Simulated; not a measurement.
# NbW: the effect of functional

Crystal: NbW.

```xyz
2
Lattice="1.6492 -2.3182 0.0000 1.6492 2.3182 0.0000 0.0000 0.0000 4.6887" Properties=species:S:1:pos:R:3 pbc="T T T"
W     1.6492    0.0000    2.3443
Nb    0.0000    0.0000    0.0000
```

The cell comes from a database or a generator and needn't be the stable form of this composition.

The cell isn't the ideal one: volume scaled by 1.06.

Alike in all runs:

```yaml
Program: an electronic-structure code
Task: single point
Potentials_or_basis: built-in PAW
k_mesh: 10 × 10 × 6
Occupations: fermi-dirac, width 0.05 eV
Spin: no spin polarisation
```

Problem. One run gave: pressure -14.2 GPa. Which functional did it use?
A. r2SCAN
B. LDA
C. PBEsol

Solution. A.

| functional | cutoff | pressure (GPa) |
| --- | --- | --- |
| LDA | 420 eV (not typed: the program's choice for these potentials) | -22.4 |
| PBEsol | 420 eV (not typed: the program's choice for these potentials) | -18.2 |
| r2SCAN | 500 eV (not typed: the program's choice for these potentials) | -14.2 |

Caveats: the PAW data sets come from PBE, with cores solved anew for the run's functional, which leaves a small shift of forces and pressure.

Wall-clock times with 2 atoms in the input: LDA single point, 2.9 s; PBEsol single point, 4.1 s; r2SCAN single point, 9.1 s. They ran on one thread of Intel Xeon at 2.3 GHz. Each time covers all that its run computed. The hosts were shared with other jobs. The program was a development build.
